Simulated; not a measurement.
NaCrO2: do energies and stresses tell the same story?

The calculation used DFT r2SCAN, scalar-relativistic, plane waves, PAW.

Plane waves to 500 eV, a k mesh through Γ of 9×9×9 on the computed 4-atom cell and Gaussian smearing (0.02 eV); collinear spin from starting moments 0 2.71 0 0 μB.

Relaxed cell: R-3m, a = 2.989 Å, b = 2.989 Å, c = 15.802 Å, α = 90.00°, β = 90.00°, γ = 120.00°, 4 atoms in the primitive cell. Whether it is the stable form of this composition wasn't checked.

Energies at zero smearing and pressures from the stress tensor, at volumes with shape and atoms relaxed:
```json
{"V (Å³/atom)": "9.576", "E − E(first) (meV/atom)": "0.00", "P (GPa)": "9.73"}
{"V (Å³/atom)": "9.882", "E − E(first) (meV/atom)": "-13.37", "P (GPa)": "4.46"}
{"V (Å³/atom)": "10.188", "E − E(first) (meV/atom)": "-17.51", "P (GPa)": "0.01"}
{"V (Å³/atom)": "10.493", "E − E(first) (meV/atom)": "-13.82", "P (GPa)": "-3.76"}
{"V (Å³/atom)": "10.799", "E − E(first) (meV/atom)": "-3.49", "P (GPa)": "-6.96"}
```

Question: Check P = −dE/dV between neighbouring volumes, and get the bulk modulus from the pressures alone.

Answer: With 1 eV/Å³ = 160.2 GPa:
```tsv
middle V (Å³/atom)	−ΔE/ΔV (GPa)	mean P (GPa)
9.729	7.011	7.096
10.035	2.167	2.235
10.340	-1.934	-1.878
10.646	-5.412	-5.360
```

The two differ by 0.09 GPa at most. The mean of two end pressures misses the average over a step by about ΔV² P″/12, up to 0.07 GPa here; with that taken off 0.01 GPa remains. Around V = 10.188 Å³/atom, the two neighbours give B = −V ΔP/ΔV = 10.188 × 8.23 / 0.611 = 137.1 GPa, against B0 = 136.4 GPa from the Birch–Murnaghan fit of the energies.

The state reached may not be the lowest one. The cell holds one magnetic atom, so it can only be ferromagnetic; an antiferromagnetic order may lie lower.

Only this magnetic start was tried.

Cost: 6 runs of about 9.5 core-minutes in all, on Arm Neoverse V1 (shared hosts).